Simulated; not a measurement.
A crystal relaxed with r2SCAN has space group P3m1 (No. 156) and a = 4.487 Å, c = 7.339 Å.

```tsv
atom	site	x	y	z
Cd	1c	0.6667	0.3333	0.4836
Cd	1a	0.0000	0.0000	0.0151
Te	1a	0.0000	0.0000	0.6278
Xx	1c	0.6667	0.3333	0.1215
```

r2SCAN gives a direct gap of 0.67 eV at Γ. HSE06 gives a direct gap of 1.04 eV at Γ. PBE gives a direct gap of 0.21 eV at Γ. Meshes: r2SCAN 6×6×4, HSE06 6×6×2, PBE 6×6×4.

Q: Which element is Xx?
A. Se
B. S
C. O

A: A. Xx is Se: Cd2TeSe (P3m1) from a database structure. Cd is surrounded by 1 Se at 2.66 Å and 3 Te at 2.80 Å; Cd is surrounded by 3 Se at 2.71 Å and 1 Te at 2.84 Å; Te is surrounded by 4 Cd at 2.80–2.84 Å; Se is surrounded by 4 Cd at 2.66–2.71 Å.

The values are computed, spin-unpolarised, and not measurements.

Spin-orbit coupling is left out, which matters wherever the heavy atoms make up the band edges.

The meshes of the hybrids are coarse, so their gaps aren't converged to the digits shown.

Time and hardware: 6 timed runs behind this (inputs of 4 atoms) needed 13 s to 2.3 min of wall time each (median 37 s), on 2 threads of Arm Neoverse V1 or Arm Neoverse V2. The hosts were shared with other jobs. The program was a development build.
